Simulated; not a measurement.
**²⁷Al fingerprints of the forms of AlH3O3**

Method: Kohn–Sham DFT, PBE, plane waves and PAW, scalar-relativistic, 420 eV cutoff. Q(²⁷Al) = 146.6 mb, I = 5/2. The cells come from the COD and the Materials Project (computed, not necessarily observed phases), with the atoms as given or relaxed (PBE, cell held). Calculated pressures reach 2 GPa in size and forces 0.3 eV/Å in them. Spin–orbit coupling is left out.

Question: Rank the structures by their largest ²⁷Al |C_Q|, smallest first.
A. P1, 14 atoms in the cell run; Al sites: (1) 6 O at 1.88–1.96 Å. (2) 6 O at 1.88–1.96 Å.
B. P-1, 14 atoms in the cell run; Al site: 6 O at 1.90–1.94 Å
C. P2_12_12_1, 28 atoms in the cell run; Al site: 6 O at 1.91–1.96 Å

Answer: B (1.56 MHz), C (2.29 MHz), A (3.52 MHz).

Cost: 3 timed runs behind this (inputs of 14 to 28 atoms) took 30 to 94 s of wall time each, on one thread of Arm Neoverse V1 or Arm Neoverse V2. The hosts were shared, so the times are rough. The program was a development build.
